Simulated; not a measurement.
BCl3 on a (110) slab of InAs (F-43m (No. 216)), 4 planes, outer planes InAs (top) and InAs (bottom), 1 a cell of 52.8 Å², relaxed and still whole (its atoms last):

```
CELL_PARAMETERS angstrom
8.64386 0.00000 0.00000
0.00000 6.11213 0.00000
0.00000 0.00000 27.10789
ATOMIC_POSITIONS crystal
In 0.25000 0.50000 0.29512
In 0.75000 0.50000 0.29512
As 0.50000 0.25000 0.29512
As 0.00000 0.25000 0.29512
In 0.50000 0.00000 0.37483
In 0.00000 0.00000 0.37483
As 0.75000 0.75000 0.37483
As 0.25000 0.75000 0.37483
In 0.74860 0.48651 0.45459
In 0.24871 0.52820 0.46311
As 0.00578 0.25701 0.45422
As 0.49156 0.25691 0.45415
In 0.00488 0.97683 0.52749
In 0.49207 0.97731 0.52753
As 0.24854 0.73878 0.55122
As 0.74832 0.73901 0.53398
B 0.74755 0.51952 0.59533
Cl 0.92725 0.34049 0.59385
Cl 0.56715 0.34128 0.59352
Cl 0.74681 0.68104 0.65114
```

These are results of an electronic-structure code, DFT PBE+D3(BJ), scalar-relativistic, plane waves, PAW, not measurements. Settings: cutoff 420 eV, Γ-centred mesh 2×3×1 on the computed 20-atom cell, Gaussian smearing of 0.10 eV; no spin polarisation. The cell repeats along c with a dipole correction in the vacuum.

It binds with 1.10 eV a molecule against the clean slab and the free molecule (no zero-point or thermal terms); its shortest contact is B–As 2.14 Å. Take first-order desorption with no barrier to adsorption, no reaction on the face and an assumed prefactor of 10^13 s⁻¹.

Q: How long does a molecule stay at 400 K?

A: τ = ν⁻¹·exp(E/k_BT) with k_BT = 0.0345 eV: E/k_BT = 31.9, so τ ≈ 7×10^0 s. It leaves within a purge of seconds.

Q: Where does its peak lie in a desorption experiment heated at 5 K/s?

A: The peak obeys E/(k_B·T_p²) = (ν/β)·exp(−E/k_BT_p). Solving gives T_p ≈ 413 K (E/k_BT_p = 30.9). An error of 0.1 eV in E moves it by about 38 K, and larger molecules have larger prefactors, which lowers it.

Q: Is this physisorption or chemisorption?

A: The tightest contact, B–As 2.14 Å, is 1.05 times the sum of covalent radii, and deformation and lateral interaction add up to +1.88 eV. This is chemisorption.

The clean reference is an ideal cut relaxed in this small cell. Real faces with dangling bonds reconstruct or are passivated, and a lower clean face would weaken the binding, shorten τ and lower T_p.

The molecule may also break up before it leaves, which wasn't tried.

Wall-clock times, where recorded: PBE+D3(BJ) cell relaxation (2 atoms), 4.5 s on 8 threads; PBE+D3(BJ) single point (3 runs, 4 to 20 atoms), 2.9 to 23 s each on 4 threads; PBE+D3(BJ) relaxation (5 runs, 4 to 20 atoms), 14 s to 23 min each on 4 threads. They ran on various Arm Neoverse and Intel Xeon processors. Launch command of the longest: `dft run input.yaml --threads 4 --pin off --max-ram 10240MiB --backend cpu --events-out ev --progress --plain --runs-dir out`. Each time covers all that its run computed. The hosts were shared, so the times are rough. The program was a development build.
